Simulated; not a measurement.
## An elastic constant from a strain scan in SiO$_{2}$

Level of theory: DFT PBE, scalar-relativistic, plane waves, PAW. The runs took a 420 eV cutoff, a Γ-centred 6×6×8 mesh and Gaussian smearing (0.05 eV). No spin polarisation. Energies are free energies at this smearing, counted from the undisturbed cell; pressure is positive in compression.

The undisturbed cell (relaxed at this level; this rutile-type form isn't the usual structure):

```yaml
crystal:
  lattice:
    - [4.23612, 0.00000, 0.00000]
    - [0.00000, 4.23612, 0.00000]
    - [0.00000, 0.00000, 2.69048]
  atoms:
    - { symbol: Si, position: [0.50000, 0.50000, 0.50000] }
    - { symbol: Si, position: [0.00000, 0.00000, 0.00000] }
    - { symbol: O, position: [0.69302, 0.69302, 0.00000] }
    - { symbol: O, position: [0.19302, 0.80698, 0.50000] }
    - { symbol: O, position: [0.30698, 0.30698, 0.00000] }
    - { symbol: O, position: [0.80698, 0.19302, 0.50000] }
```

The cell is strained by ε times the Voigt pattern (0, 0, 0, 0, 1, 0) (xx, yy, zz, yz, xz, xy; engineering shear) with fractional coordinates fixed. The cell holds 6 atoms in V0 = 48.28 Å³. The stress column is τ = (1/V0) dE/dε, got from the stress tensor σ (compression positive) at each point as −det(1 + εP) σ : P(1 + εP)⁻¹, with P the pattern as a tensor.

| ε | ΔE (meV/atom) | τ (GPa) |
| --- | --- | --- |
| -0.0875 | 44.581 | -20.395 |
| -0.0750 | 32.690 | -17.426 |
| -0.0625 | 22.669 | -14.482 |
| -0.0500 | 14.508 | -11.560 |
| -0.0375 | 8.157 | -8.655 |
| -0.0250 | 3.633 | -5.763 |
| -0.0125 | 0.928 | -2.879 |
| 0.0000 | 0.000 | 0.000 |
| 0.0125 | 0.928 | 2.879 |
| 0.0250 | 3.633 | 5.763 |
| 0.0375 | 8.157 | 8.655 |
| 0.0500 | 14.508 | 11.560 |
| 0.0625 | 22.669 | 14.482 |
| 0.0750 | 32.690 | 17.426 |
| 0.0875 | 44.581 | 20.395 |
| 0.1000 | ? | ? |

Which combination of elastic constants does this scan measure, and how large is it?

For small ε, τ = τ0 + Kε with K = pᵀCp, which for this pattern is C55 in the Cartesian frame shown. The parabola through τ at ε = -0.0125, 0 and 0.0125 has slope K = 230 GPa at zero. The energies per cell, E = NΔE, of the same two points give K = 2[E(ε₊)/ε₊ − E(ε₋)/ε₋]/[(ε₊ − ε₋)V0] = 236 GPa, in agreement. These are clamped-ion values.

Predict the withheld row at ε = 0.1000 from the harmonic law, and compare.

ΔE = V0(τ0 ε + Kε²/2)/N = 57.846 meV/atom and τ = 23.04 GPa. The calculation gives 58.321 meV/atom and 23.39 GPa, a miss of 0.8 % of the harmonic energy, so the harmonic law still holds here.

Forces appear on the atoms along this scan, and letting them relax would lower the energy and soften the response.

Cost: 9 of the runs behind this (PBE single point; inputs of 6 atoms) took 10 to 20 s of wall time each (median 15 s), on one thread of AMD EPYC 7571. Launch command: `dft run input.yaml --threads 1 --pin off --max-ram 2560MiB --backend cpu --events-out ev --progress --plain --runs-dir out`. The hosts were shared, so the times are rough. The program was a development build.
